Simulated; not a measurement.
EuP (Fm-3m); free moments from the typed start.

```
Eu P
1.0
     0.00000    2.95807    2.95807
     2.95807    0.00000    2.95807
     2.95807    2.95807    0.00000
Eu P
1 1
Direct
  0.00000 0.00000 0.00000
  0.50000 0.50000 0.50000
```

The geometry is a structure from the Materials Project, held fixed and not relaxed.

Settings: LDA, 8×8×8 k mesh, Fermi–Dirac smearing of 0.05 eV. PAW means the program on its default frozen-core files. Site moments are integrated in spheres about the atoms. Start moments (μB): Eu1 7.

The self-consistent cycle went as follows.

```csv
iteration,Harris–Foulkes energy less the last (meV),density residual (eV),M (μB),∫|m| (μB)
1,-52.871,8.7e-01,6.2272,6.5409
2,28.042,4.3e-01,6.2260,6.5646
3,47.191,2.5e-02,6.2445,6.6527
4,15.736,7.2e-03,6.2383,6.6768
5,7.479,8.6e-03,6.2568,6.6982
6,0.819,1.4e-03,6.2601,6.7042
7,0.110,2.1e-04,6.2759,6.7208
8,0.016,1.6e-05,6.2710,6.7177
9,0.004,3.5e-06,6.2699,6.7170
10,0.000,8.7e-08,6.2697,6.7167
11,0.000,3.7e-08,6.2696,6.7165
```

Site moments (μB): Eu1 6.41, P2 -0.20. Cell moment 6.27 μB.

The PAW files were made with PBE; the program remakes their cores once for the run's functional and then keeps them frozen. Without U a semilocal functional puts the f levels too near the Fermi level, which can change moments and the order of magnetic states; site and cell moments are spin moments. Spin–orbit coupling is left out although heavy atoms are present. With open f shells a run can end in a state that isn't the lowest. These are results for the start and cell typed. The real compound can order otherwise, in a larger cell, or not at all, since semilocal functionals without spin fluctuations often overstate magnetism; near a collapse of the moment, mesh and smearing move it by tens of per cent.

The run behind this (2 atoms in its input) took 2.8 s of wall time on 2 threads of Arm Neoverse V2, with a peak memory of 0.37 GiB. Launch command: `dft run input.yaml --threads 2 --pin off --max-ram 5120MiB --backend cpu --events-out ev --progress --plain --runs-dir out`. The host was shared, and the program was a development build.
